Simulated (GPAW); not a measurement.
# SiC (Moissanite 3C) (F-43m) in GPAW: a series of runs

The runs below take SiC (Moissanite 3C) through RPA correlation energy, with PBE.

All numbers are computed with GPAW 26.7.0; they aren't measurements. Logs are shortened: lines on timing, memory, paths and dates and some standing lists are left out, and cuts for length are marked. The log counts tension as positive stress, the text compression.

## Step 1: Starting point

The structure is cubic, space group F-43m (No. 216). The conventional cell has a = 4.358 Å, b = 4.358 Å, c = 4.358 Å, α = 90.00°, β = 90.00°, γ = 90.00°. Si (site symmetry -43m) has 4 C at 1.89 Å as nearest neighbours. C (site symmetry -43m) is surrounded by 4 Si at 1.89 Å.

## Step 2: RPA correlation energy, PBE

run.py reads:

```python
import numpy as np
from ase import Atoms
from ase.units import Bohr, Ha
from gpaw import GPAW, PW
from gpaw.hybrids.energy import non_self_consistent_energy
from gpaw.xc.rpa import RPACorrelation

atoms = Atoms(['Si', 'C'],
              cell=[[0.0, 2.179, 2.179],
                    [2.179, 0.0, 2.179],
                    [2.179, 2.179, 0.0]],
              scaled_positions=[[0.0, 0.0, 0.0],
                                [0.75, 0.75, 0.75]],
              pbc=True)

for x in [0.94, 0.97, 1.0, 1.03, 1.06]:
    ecuts = np.array([160.0, 200.0, 250]) * x**(-2 / 3)  # the same plane waves at each volume
    a = atoms.copy()
    a.set_cell(atoms.cell * x**(1 / 3), scale_atoms=True)
    calc = GPAW(mode=PW(650),
                xc='PBE',
                kpts={'size': (6, 6, 6), 'gamma': True},
                occupations={'name': 'fermi-dirac', 'width': 0.001},
                nbands=11,
                convergence={'density': 1e-06},
                maxiter=150,
                txt=f'gs-{x:.2f}.txt')
    a.calc = calc
    dft = a.get_potential_energy(force_consistent=True)
    calc.write(f'gs-{x:.2f}.gpw')
    exx = non_self_consistent_energy(calc, 'EXX').sum()
    calc.diagonalize_full_hamiltonian(nbands=int(a.get_volume() / Bohr**3 * (ecuts[-1] / Ha)**1.5 * 2**0.5 / 3 / np.pi**2) + 30)
    calc.write(f'full-{x:.2f}.gpw', mode='all')
    ec = RPACorrelation(f'full-{x:.2f}.gpw', ecut=ecuts, nfrequencies=16, skip_gamma=False, txt=f'rpa-{x:.2f}.txt').calculate()
    slope, ec_inf = np.polyfit(ecuts**-1.5, ec, 1)
    print(f'V = {a.get_volume():.4f} A^3: DFT {dft:.5f}, EXX {exx:.5f}, correlation', *ec.round(5), f'extrapolated {ec_inf:.5f}, total {exx + ec_inf:.5f} eV', flush=True)
```

Potentials or basis: GPAW PAW data sets (gpaw-data 1.2.1), pw.

Command:

```console
$ OMP_NUM_THREADS=1 python run.py
```

The program printed:

```text
Non-self-consistent RPA correlation energy

Atoms                          : CSi
Ground state XC functional     : PBE
Valence electrons              : 8
Number of bands                : 215
Number of spins                : 1
Number of k-points             : 216
Number of irreducible k-points : 16
Number of irreducible q-points : 16

    q: [0.0000 0.0000 0.0000] - weight: 0.005
    q: [0.1667 0.1667 0.0000] - weight: 0.028
    q: [0.1667 0.1667 0.1667] - weight: 0.037
    q: [0.3333 0.1667 0.1667] - weight: 0.056
    q: [0.3333 0.3333 0.6667] - weight: 0.056
    q: [0.3333 0.3333 0.0000] - weight: 0.028
[... 8 lines left out ...]
    q: [0.5000 0.5000 0.3333] - weight: 0.111
    q: [0.5000 0.5000 0.5000] - weight: 0.019

Analytical coupling constant integration

Frequencies
    Gauss-Legendre integration with 16 frequency points
    Transformed from [0,oo] to [0,1] using e^[-aw^(1/B)]
    Highest frequency point at 800.0 eV and B=2.0

    G-vector decomposition        : 1

Response function bands : Equal to number of plane waves
Plane wave cutoffs (eV) : 166.738 208.423 260.528
No Coulomb truncation

# 0
q = [0.000 0.000 0.000]
E_cut = 166 eV / Bands = 113:
E_c(q) = -14.676 eV
E_cut = 208 eV / Bands = 137:
E_c(q) = -14.877 eV
E_cut = 260 eV / Bands = 169:
E_c(q) = -15.069 eV

# 1
q = [0.167 0.167 0.000]
E_cut = 166 eV / Bands = 97:
E_c(q) = -13.028 eV
E_cut = 208 eV / Bands = 133:
E_c(q) = -13.404 eV
E_cut = 260 eV / Bands = 173:
E_c(q) = -13.636 eV

# 2
q = [0.167 0.167 0.167]
E_cut = 166 eV / Bands = 95:
E_c(q) = -13.073 eV
E_cut = 208 eV / Bands = 132:
E_c(q) = -13.470 eV
E_cut = 260 eV / Bands = 172:
E_c(q) = -13.708 eV

# 3
q = [0.333 0.167 0.167]
E_cut = 166 eV / Bands = 91:
E_c(q) = -12.273 eV
E_cut = 208 eV / Bands = 137:
E_c(q) = -12.767 eV
E_cut = 260 eV / Bands = 184:
E_c(q) = -13.013 eV

# 4
q = [0.333 0.333 0.667]
E_cut = 166 eV / Bands = 101:
E_c(q) = -11.444 eV
E_cut = 208 eV / Bands = 136:
E_c(q) = -11.779 eV
E_cut = 260 eV / Bands = 186:
E_c(q) = -12.041 eV

# 5
q = [0.333 0.333 0.000]
E_cut = 166 eV / Bands = 88:
E_c(q) = -11.581 eV
E_cut = 208 eV / Bands = 129:
E_c(q) = -12.068 eV
E_cut = 260 eV / Bands = 194:
E_c(q) = -12.405 eV

# 6
q = [0.333 0.333 0.167]
E_cut = 166 eV / Bands = 89:
E_c(q) = -11.942 eV
E_cut = 208 eV / Bands = 138:
E_c(q) = -12.477 eV
E_cut = 260 eV / Bands = 182:
E_c(q) = -12.707 eV

# 7
q = [0.333 0.333 0.333]
E_cut = 166 eV / Bands = 98:
E_c(q) = -11.864 eV
E_cut = 208 eV / Bands = 138:
E_c(q) = -12.256 eV
E_cut = 260 eV / Bands = 183:
E_c(q) = -12.493 eV

# 8
q = [0.500 0.333 0.667]
E_cut = 166 eV / Bands = 94:
E_c(q) = -11.352 eV
E_cut = 208 eV / Bands = 132:
E_c(q) = -11.759 eV
E_cut = 260 eV / Bands = 186:
E_c(q) = -12.048 eV

# 9
q = [0.500 0.333 -0.167]
E_cut = 166 eV / Bands = 104:
E_c(q) = -11.431 eV
E_cut = 208 eV / Bands = 130:
E_c(q) = -11.684 eV
E_cut = 260 eV / Bands = 188:
E_c(q) = -11.994 eV

# 10
q = [0.500 0.333 0.167]
E_cut = 166 eV / Bands = 91:
E_c(q) = -11.507 eV
E_cut = 208 eV / Bands = 130:
E_c(q) = -11.950 eV
E_cut = 260 eV / Bands = 189:
E_c(q) = -12.264 eV

# 11
q = [0.500 0.333 0.333]
E_cut = 166 eV / Bands = 94:
E_c(q) = -11.549 eV
E_cut = 208 eV / Bands = 134:
E_c(q) = -11.973 eV
E_cut = 260 eV / Bands = 184:
E_c(q) = -12.239 eV

# 12
q = [0.500 0.500 0.000]
E_cut = 166 eV / Bands = 92:
E_c(q) = -11.197 eV
E_cut = 208 eV / Bands = 126:
E_c(q) = -11.590 eV
E_cut = 260 eV / Bands = 190:
E_c(q) = -11.942 eV

# 13
q = [0.500 0.500 0.167]
E_cut = 166 eV / Bands = 99:
E_c(q) = -11.421 eV
E_cut = 208 eV / Bands = 129:
E_c(q) = -11.736 eV
E_cut = 260 eV / Bands = 192:
E_c(q) = -12.068 eV

# 14
q = [0.500 0.500 0.333]
E_cut = 166 eV / Bands = 93:
E_c(q) = -11.400 eV
E_cut = 208 eV / Bands = 134:
E_c(q) = -11.841 eV
E_cut = 260 eV / Bands = 182:
E_c(q) = -12.100 eV

# 15
q = [0.500 0.500 0.500]
E_cut = 166 eV / Bands = 90:
E_c(q) = -11.280 eV
E_cut = 208 eV / Bands = 138:
E_c(q) = -11.796 eV
E_cut = 260 eV / Bands = 180:
E_c(q) = -12.020 eV

==========================================================

Total correlation energy:
   167:   -11.6778 eV
   208:   -12.0922 eV
   261:   -12.3688 eV

Extrapolated energies:
   167 - 208:  -13.135 eV
   208 - 261:  -13.065 eV
```

It took 22 min on 1 thread of Arm Neoverse V2, shared host; peak memory 0.39 GiB.

Results:

```
Equilibrium volume                      : 10.50 Å³/atom
Bulk modulus                            : 224 GPa
Pressure derivative of the bulk modulus : 3.8 (rough: it moves with the points fitted)
```

Energy against volume, from the lowest point:
| volume (Å³/atom) | energy (meV/atom) |
| --- | --- |
| 9.725 | 43.57 |
| 10.036 | 13.82 |
| 10.346 | 0.00 |
| 10.656 | 0.01 |
| 10.967 | 11.99 |

Caveat: the k mesh is coarse (spacing up to 0.42 Å⁻¹), so the values aren't converged; the long-wavelength limit can be off by a per cent or two; the response cutoff is short for absolute correlation energies. Zero-point motion and thermal expansion aren't in these numbers.

## Step 3: RPA correlation energy, PBE

Changes to run.py since step 2:

```diff
@@ -15,4 +15,4 @@
 
-for x in [0.94, 0.97, 1.0, 1.03, 1.06]:
-    ecuts = np.array([160.0, 200.0, 250]) * x**(-2 / 3)  # the same plane waves at each volume
+for x in [1.0]:
+    ecuts = np.array([192.0, 240.0, 300])
     a = atoms.copy()
@@ -21,7 +21,7 @@
                 xc='PBE',
-                kpts={'size': (6, 6, 6), 'gamma': True},
-                occupations={'name': 'fermi-dirac', 'width': 0.001},
+                kpts={'size': (5, 5, 5), 'gamma': True},
+                occupations={'name': 'fermi-dirac', 'width': 0.05},
                 nbands=11,
                 convergence={'density': 1e-06},
-                maxiter=150,
+                maxiter=80,
                 txt=f'gs-{x:.2f}.txt')
@@ -33,3 +33,3 @@
     calc.write(f'full-{x:.2f}.gpw', mode='all')
-    ec = RPACorrelation(f'full-{x:.2f}.gpw', ecut=ecuts, nfrequencies=16, skip_gamma=False, txt=f'rpa-{x:.2f}.txt').calculate()
+    ec = RPACorrelation(f'full-{x:.2f}.gpw', ecut=ecuts, nfrequencies=6, skip_gamma=False, txt=f'rpa-{x:.2f}.txt').calculate()
     slope, ec_inf = np.polyfit(ecuts**-1.5, ec, 1)
```

Potentials or basis: GPAW PAW data sets (gpaw-data 1.2.1), pw.

Command:

```console
$ OMP_NUM_THREADS=1 python run.py
```

The program printed:

```text
Using integrator: PointIntegrator
FrequencyDescriptor(from 0.000+0.082j to 0.000+800.000j eV, 6 points)
Nonperiodic BCs:  [False False False]
Using integrator: PointIntegrator
FrequencyDescriptor(from 0.000+0.082j to 0.000+800.000j eV, 6 points)
Nonperiodic BCs:  [False False False]
Integrating chi0 body.

Symmetries of q_c:
    Direct symmetries (Uq -> q): 24
    Indirect symmetries (TUq -> q): 24
In total 48 allowed symmetries.
[... 33 lines left out ...]
10 groups of equivalent kpoints. 92.0% reduction.

Integral kind: hermitian response function
Integrating chi0 head and wings.

Symmetries of q_c:
    Direct symmetries (Uq -> q): 24
    Indirect symmetries (TUq -> q): 24
In total 48 allowed symmetries.
[... 29 lines left out ...]
  ( 1 -1  0)  ( 1 -1  0)  ( 1  0 -1)  ( 1  0 -1)  ( 1  0  0)  ( 1  0  0)
  ( 1  0 -1)  ( 1  0  0)  ( 1 -1  0)  ( 1  0  0)  ( 1 -1  0)  ( 1  0 -1)
  ( 1  0  0)  ( 1  0 -1)  ( 1  0  0)  ( 1 -1  0)  ( 1  0 -1)  ( 1 -1  0)

10 groups of equivalent kpoints. 92.0% reduction.

Integral kind: hermitian response function wings
Integrating chi0 body.

Symmetries of q_c:
    Direct symmetries (Uq -> q): 24
    Indirect symmetries (TUq -> q): 24
In total 48 allowed symmetries.
[... 33 lines left out ...]
10 groups of equivalent kpoints. 92.0% reduction.

Integral kind: hermitian response function
Integrating chi0 head and wings.

Symmetries of q_c:
    Direct symmetries (Uq -> q): 24
    Indirect symmetries (TUq -> q): 24
In total 48 allowed symmetries.
[... 29 lines left out ...]
  ( 1 -1  0)  ( 1 -1  0)  ( 1  0 -1)  ( 1  0 -1)  ( 1  0  0)  ( 1  0  0)
  ( 1  0 -1)  ( 1  0  0)  ( 1 -1  0)  ( 1  0  0)  ( 1 -1  0)  ( 1  0 -1)
  ( 1  0  0)  ( 1  0 -1)  ( 1  0  0)  ( 1 -1  0)  ( 1  0 -1)  ( 1 -1  0)

10 groups of equivalent kpoints. 92.0% reduction.

Integral kind: hermitian response function wings
Integrating chi0 body.

Symmetries of q_c:
    Direct symmetries (Uq -> q): 24
    Indirect symmetries (TUq -> q): 24
In total 48 allowed symmetries.
[... 33 lines left out ...]
10 groups of equivalent kpoints. 92.0% reduction.

Integral kind: hermitian response function
Integrating chi0 head and wings.

Symmetries of q_c:
    Direct symmetries (Uq -> q): 24
    Indirect symmetries (TUq -> q): 24
In total 48 allowed symmetries.
[... 29 lines left out ...]
  ( 1 -1  0)  ( 1 -1  0)  ( 1  0 -1)  ( 1  0 -1)  ( 1  0  0)  ( 1  0  0)
  ( 1  0 -1)  ( 1  0  0)  ( 1 -1  0)  ( 1  0  0)  ( 1 -1  0)  ( 1  0 -1)
  ( 1  0  0)  ( 1  0 -1)  ( 1  0  0)  ( 1 -1  0)  ( 1  0 -1)  ( 1 -1  0)

10 groups of equivalent kpoints. 92.0% reduction.

Integral kind: hermitian response function wings
Integrating chi0 body.

Symmetries of q_c:
    Direct symmetries (Uq -> q): 4
    Indirect symmetries (TUq -> q): 4
In total 8 allowed symmetries.
[... 92 lines left out ...]
Symmetries of q_c:
    Direct symmetries (Uq -> q): 1
    Indirect symmetries (TUq -> q): 1
In total 2 allowed symmetries.

  ( 1  0  0)  ( 0  1 -1)
  ( 0  1  0)  ( 0  1  0)
  ( 0  0  1)  (-1  1  0)

75 groups of equivalent kpoints. 40.0% reduction.

Integral kind: hermitian response function
Integrating chi0 body.

Symmetries of q_c:
    Direct symmetries (Uq -> q): 1
    Indirect symmetries (TUq -> q): 1
In total 2 allowed symmetries.

  ( 1  0  0)  ( 0  1 -1)
  ( 0  1  0)  ( 0  1  0)
  ( 0  0  1)  (-1  1  0)

75 groups of equivalent kpoints. 40.0% reduction.

Integral kind: hermitian response function
Integrating chi0 body.

Symmetries of q_c:
    Direct symmetries (Uq -> q): 1
    Indirect symmetries (TUq -> q): 1
In total 2 allowed symmetries.

  ( 1  0  0)  ( 0  1 -1)
  ( 0  1  0)  ( 0  1  0)
  ( 0  0  1)  (-1  1  0)

75 groups of equivalent kpoints. 40.0% reduction.

Integral kind: hermitian response function
Integrating chi0 body.
[... 85 lines left out ...]
Symmetries of q_c:
    Direct symmetries (Uq -> q): 2
    Indirect symmetries (TUq -> q): 2
In total 4 allowed symmetries.

  ( 1  0  0)  ( 0  1  0)  (-1  0  1)  ( 0 -1  1)
  ( 0  1  0)  ( 1  0  0)  ( 0 -1  1)  (-1  0  1)
  ( 0  0  1)  ( 0  0  1)  ( 0  0  1)  ( 0  0  1)

45 groups of equivalent kpoints. 64.0% reduction.

Integral kind: hermitian response function
Integrating chi0 body.

Symmetries of q_c:
    Direct symmetries (Uq -> q): 2
    Indirect symmetries (TUq -> q): 2
In total 4 allowed symmetries.

  ( 1  0  0)  ( 0  1  0)  (-1  0  1)  ( 0 -1  1)
  ( 0  1  0)  ( 1  0  0)  ( 0 -1  1)  (-1  0  1)
  ( 0  0  1)  ( 0  0  1)  ( 0  0  1)  ( 0  0  1)

45 groups of equivalent kpoints. 64.0% reduction.

Integral kind: hermitian response function
Integrating chi0 body.

Symmetries of q_c:
    Direct symmetries (Uq -> q): 2
    Indirect symmetries (TUq -> q): 2
In total 4 allowed symmetries.

  ( 1  0  0)  ( 0  1  0)  (-1  0  1)  ( 0 -1  1)
  ( 0  1  0)  ( 1  0  0)  ( 0 -1  1)  (-1  0  1)
  ( 0  0  1)  ( 0  0  1)  ( 0  0  1)  ( 0  0  1)

45 groups of equivalent kpoints. 64.0% reduction.

Integral kind: hermitian response function
Integrating chi0 body.
[... 134 lines left out ...]
35 groups of equivalent kpoints. 72.0% reduction.

Integral kind: hermitian response function
```

rpa-1.00.txt:

```text
Non-self-consistent RPA correlation energy

Atoms                          : CSi
Ground state XC functional     : PBE
Valence electrons              : 8
Number of bands                : 274
Number of spins                : 1
Number of k-points             : 125
Number of irreducible k-points : 10
Number of irreducible q-points : 10

    q: [0.0000 0.0000 0.0000] - weight: 0.008
    q: [0.2000 0.2000 0.0000] - weight: 0.048
    q: [0.2000 0.2000 0.2000] - weight: 0.064
[... 104 lines left out ...]
E_cut = 192 eV / Bands = 123:
E_c(q) = -11.785 eV
E_cut = 240 eV / Bands = 174:
E_c(q) = -12.110 eV
E_cut = 300 eV / Bands = 247:
E_c(q) = -12.331 eV

==========================================================

Total correlation energy:
   192:   -11.9721 eV
   240:   -12.2897 eV
   300:   -12.4956 eV

Extrapolated energies:
   192 - 240:  -13.089 eV
   240 - 300:  -13.013 eV
```

Wall time 1.8 min (1 thread of Arm Neoverse V2, shared host); peak memory 0.27 GiB.

What came out:

```
Free energy                              : -14.9376 eV
Band gap on the k mesh, mean-field level : 1.80 eV, indirect (least direct gap 4.79 eV)
RPA total energy per cell                : -10.277 eV
```

Caveat: the k mesh is coarse (spacing up to 0.50 Å⁻¹), so the values aren't converged; the long-wavelength limit can be off by a per cent or two; an odd mesh through Γ misses points on the zone boundary, where band edges often lie.
